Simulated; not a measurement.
A first try at a convergence test of the plane-wave cutoff of GaSb, space group Immm, using the program's Python interface.

The script, `run_ecut.py`:
```python
"""Cutoff test for GaSb."""

import logging
import sys
import warnings

import dft as az
from ase import Atoms
import pandas as pd

logging.basicConfig(stream=sys.stdout, format="[%(levelname)s] %(message)s")
log = logging.getLogger("dft_job")
log.setLevel(logging.INFO)


def main() -> None:
    warnings.simplefilter("ignore", az.DeckWarning)

    atoms = Atoms(
        ["Ga", "Sb"],
        scaled_positions=[
            (0.0, 0.0, 0.0),
            (0.5, 0.5, 0.0),
        ],
        cell=[
            (-1.555901, 2.675003, 2.893313),
            (1.555901, -2.675003, 2.893313),
            (1.555901, 2.675003, -2.893313),
        ],
        pbc=True,
    )
    gasb = az.Crystal.from_ase(atoms)

    calc = (
        gasb.calculation()
        .occupations("fixed")
        .functional("pbesol", dispersion="d3bj")
        .kpoints(6, 6, 6)
        .stress()
    )

    rows = []
    for value in [250, 300, 350, 400, 450]:
        report = calc.basis(value).run().report
        rows.append((value, report["free_energy_ev"] / len(report["lattice"]["sites"]), report["n_iterations"], sum(report["stress_gpa"][i][i] for i in range(3)) / 3, report["n_pw"]))

    table = pd.DataFrame(rows, columns=["cutoff (eV)", "F/atom (eV)", "iterations", "P (GPa)", "plane waves"])
    print(table.round(5).to_string(index=False))

    # differences from the last row
    for row in rows[:-1]:
        shift = 1000 * (row[1] - rows[-1][1])
        log.info(f"{row[0]}: {shift:+.2f} meV/atom" + ("  (within 5 meV)" if abs(shift) < 5 else ""))


if __name__ == "__main__":
    main()
```

```console
$ python run_ecut.py
RunWarning: iter 1: σ=0 fill of 14 bands saw a band overlap (occupied 11.2998 eV > unoccupied 6.9220 eV) — on an unconverged iterate often a transient of an unconverged empty band; one that stands at the close is told there (band_overlap_at_count); if the run [...]
RunWarning: the bands overlap at the fill by count (14 filled at each k-point of a channel): the highest filled level, 11.277334 eV at k-index 19, stands 4.4064 eV over the lowest empty one, 6.870976 eV at k-index 44, so that a fill of the lowest levels lies [...]
 cutoff (eV)  F/atom (eV)  iterations  P (GPa)  plane waves
         250  -5074.47162           7 -2.18857          429
         300  -5075.54335           6 -2.31233          559
         350  -5075.63905           6 -2.33993          721
         400  -5075.64322           6 -2.34454          849
         450  -5075.64420           6 -2.34742         1059
[INFO] 250: +1172.58 meV/atom
[INFO] 300: +100.85 meV/atom
[INFO] 350: +5.15 meV/atom
[INFO] 400: +0.98 meV/atom  (within 5 meV)
```
(Warnings from the package without file and line, shortened, repeats left out.)

The script ran to its end, but the result can't be trusted. Why?

The fault: fixed occupations, though the bands overlap at this level of theory. Mended:

```diff
--- before
+++ after
@@ -35,3 +35,3 @@
         gasb.calculation()
-        .occupations("fixed")
+        .occupations("fermi_dirac", width=0.1)
         .functional("pbesol", dispersion="d3bj")
```

With that change:

```console
$ python run_ecut.py
 cutoff (eV)  F/atom (eV)  iterations  P (GPa)  plane waves
         250  -5074.83504           7 -5.38586          429
         300  -5075.90679           7 -5.50500          559
         350  -5076.00228           7 -5.53221          721
         400  -5076.00650           7 -5.53596          849
         450  -5076.00748           7 -5.53961         1059
[INFO] 250: +1172.44 meV/atom
[INFO] 300: +100.70 meV/atom
[INFO] 350: +5.20 meV/atom
[INFO] 400: +0.98 meV/atom  (within 5 meV)
```

Reading the output:
- Dispersion corrections can be off by several per cent in the lattices of metals, and by several GPa in the pressure at a fixed cell.
- For a metal this k-point mesh is coarse: on a finer one energies can move by several to tens of meV an atom and pressures by half a GPa or more, differences at one mesh by less.
- Pressure is positive in compression.
- The structure comes from a database of computed cells and needn't be a stable or known phase.
- Shifts are counted from the last row, which is itself no proven limit.
- The script silences the warnings on its input, which a real study should read.
- Wall time of the script: 9.8 s on 1 thread of Intel(R) Xeon(R) Processor @ 2.30GHz, with other jobs on the host, peak memory 0.59 GiB.
